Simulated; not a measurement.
## Sn interstitial in SnO2

Theory: DFT PBE, scalar-relativistic, plane waves, PAW. Run with 420 eV cutoff, 3×3×3 k-mesh, Gaussian smearing of 0.01 eV, collinear spin in charge +1, +3 alone.

Host crystal, relaxed:

```
Sn O
1.0
     4.82719    0.00000    0.00000
     0.00000    4.82719    0.00000
     0.00000    0.00000    3.23815
Sn O
2 4
Cartesian
  2.4136 2.4136 1.6191
  0.0000 0.0000 0.0000
  0.9337 3.8935 1.6191
  3.8935 0.9337 1.6191
  1.4799 1.4799 0.0000
  3.3473 3.3473 0.0000
```

Supercell of 24 atoms, rows in host cell vectors: -1 -1 0; -1 1 0; 1 0 -2. Atoms relax at the host's cell from a start displaced at random by 0.06 Å near the defect, so other minima may exist. The cell is small, so energies carry finite-size errors of tenths of an eV. The host's Kohn–Sham gap is 0.68 eV. Atoms are taken from and returned to the elements' standard states. Charged cells are corrected for image charges with the computed static dielectric tensor (mean 13.0) and aligned with the host's potential at far atoms (alignment terms reach 2.83 eV; the program doubts the alignment in some charges, where it is up to 2.83 eV). No band-filling term is added, and the Fermi level counts from the host's valence band top.

Starting moments were lost in some runs.

Defect: Sn interstitial at (0.150, 0.350, 0.500) of the host cell.

(1) What is the formation energy of the neutral defect?

(2) Does the neutral defect carry a moment, and how do its surroundings relax?

(3) Charges +3, +2, +1, 0 were computed. Which is stable where in the gap?

Results:

(1) 6.36 eV.

(2) The neutral run had no spin polarisation, so a moment wasn't tested. The nearest neighbours before are 2 O at 1.80 Å, 1 O at 1.82 Å, 1 Sn at 1.84 Å; after relaxation the atoms near the site are 1 O at 2.09 Å, 2 O at 2.20 Å, 1 Sn at 2.62 Å, 1 O at 2.62 Å, 1 Sn at 2.79 Å, 1 O at 2.89 Å, 1 O at 2.90 Å; the largest move is 0.89 Å.

(3) Among the charges computed the stable one is +3 at the valence band top and stays so across the gap. In charge +2, +1, 0 the extra carrier would gain by moving to a band edge of the host, so it isn't bound in the gap. In charge +3, +1 the cell has partly filled bands: a level of the defect may be part filled, the carrier may sit in the host's bands, or levels may cross between the k points, so transitions that involve it are doubtful. Other sites of the defect weren't tried. Levels between neighbouring charges: (+3/+2) 2.33 eV, (+2/+1) 2.40 eV, (+1/0) 2.07 eV.

Time and hardware: 7 of the runs behind this (inputs of 2 to 25 atoms) took 4.1 s to 23 min of wall time each (median 3.3 min), on 1 to 4 threads of Arm Neoverse V2 or Intel Xeon Platinum 8488C (Sapphire Rapids), where recorded. Of these: PBE single point (24 atoms), 4.1 s on 4 threads; PBE relaxation (4 runs, 25 atoms), 3.3 to 23 min each on 4 threads. Launch command of the longest: `dft run input.yaml --threads 4 --pin off --max-ram 10240MiB --backend cpu --events-out ev --progress --plain --runs-dir out`. This isn't a like-for-like benchmark. Some machines were shared with other jobs. The program was a development build.
